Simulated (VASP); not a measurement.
TiSb2:

```xyz
6
Lattice="-3.3300 3.3300 2.9090 3.3300 -3.3300 2.9090 3.3300 3.3300 -2.9090" Properties=species:S:1:pos:R:3 pbc="T T T"
Ti    0.0000    0.0000    1.4545
Ti    0.0000    0.0000    4.3635
Sb    1.0094    4.3394    0.0000
Sb    2.3206    1.0094    0.0000
Sb    2.3206   -1.0094    2.9090
Sb    1.0094    2.3206    2.9090
```

| Property | Result |
| --- | --- |
| Program | VASP 6.6.1 |
| Task | relaxation of cell and atoms |
| Functional | LDA |
| Potentials or basis | VASP PAW LDA potentials, release 64 (Ti_sv, Sb) |
| Cutoff | 600 eV |
| k mesh | 8 × 8 × 8 |
| Occupations | methfessel-paxton, width 0.1 eV |
| Spin | no spin polarisation |

At the start: pressure -4.3 GPa; volume 21.51 Å³/atom.

Where does the relaxation end?

Over 8 steps the energy falls by 15.7 meV/atom and the volume is 20.51 Å³/atom (-4.6 %); space group I4/mcm (No. 140, to 0.05 Å).

The path:
```
step  energy change (eV)  largest force (eV/Å)  pressure (GPa)  volume (Å³)
   1              0.0000                0.2000           -4.34       129.03
   2             -0.0253                0.1749            4.56       118.46
   3             -0.0863                0.1896            0.12       123.12
   4             -0.0863                0.1893            0.23       123.01
   5             -0.0935                0.0490            0.13       122.96
   6             -0.0942                0.0031            0.11       122.94
   7             -0.0942                0.0009           -0.09       123.18
   8             -0.0942                0.0019           -0.01       123.06
```

Final structure:
```yaml
crystal:
  lattice:
    - [-3.29260, 3.29260, 2.83790]
    - [3.29260, -3.29260, 2.83790]
    - [3.29260, 3.29260, -2.83790]
  atoms:
    - { symbol: Ti, position: [0.25000, 0.25000, 0.00000] }
    - { symbol: Ti, position: [0.75000, 0.75000, 0.00000] }
    - { symbol: Sb, position: [0.65343, 0.15343, 0.80686] }
    - { symbol: Sb, position: [0.15343, 0.34657, 0.50000] }
    - { symbol: Sb, position: [0.34657, 0.84657, 0.19314] }
    - { symbol: Sb, position: [0.84657, 0.65343, 0.50000] }
```

Time and hardware: the LDA cell relaxation behind this (6 atoms in its input) took 6.8 min of wall time on 2 MPI ranks of Intel Xeon 6975P-C (Granite Rapids). Command: `mpirun -np 2 vasp_std > vasp.out`. The host was shared, so the time is rough.
